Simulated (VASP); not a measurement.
TiPbO3, 5 atoms in the cell. Symmetry: Pm-3m, No. 221, cubic system. Conventional cell: a = 3.969 Å, b = 3.969 Å, c = 3.969 Å, α = 90.00°, β = 90.00°, γ = 90.00°. Pb (site symmetry m-3m) has 12 O at 2.81 Å as nearest neighbours. Ti (site symmetry m-3m) is surrounded by 6 O at 1.98 Å. Around O (site symmetry 4/mmm) lie 2 Ti at 1.98 Å. Measurements of this composition are mostly on another form, of space group No. 99.

| Item | Value |
| --- | --- |
| Program | VASP 6.6.1 |
| Task | single point |
| Functional | PBE |
| Potentials or basis | VASP PAW PBE potentials, release 64 (Pb_d, Ti_sv, O) |
| Cutoff | 520 eV |
| k mesh | 7 × 7 × 7 |
| Occupations | gaussian, width 0.011 eV |
| Spin | no spin polarisation |
| Further INCAR settings | ALGO = Normal; EDIFF = 1e-06; NBANDS = 30 |

Potentials or basis: VASP PAW PBE potentials, release 64 (Pb_d, Ti_sv, O).

The run is started by

```bash
$ cat potpaw_PBE.64/Pb_d/POTCAR potpaw_PBE.64/Ti_sv/POTCAR potpaw_PBE.64/O/POTCAR > POTCAR
$ mpirun -np 1 vasp_std > vasp.out
```

Hardware: 1 thread of Intel(R) Xeon(R) Platinum 8488C (Sapphire Rapids), on a shared host.

Task: Estimate the wall time of this run.

Result: It took 48 s on 1 thread of Intel(R) Xeon(R) Platinum 8488C (Sapphire Rapids), with other jobs on the host, peak memory 0.18 GiB. Counts: scf iterations 16, k points 20.
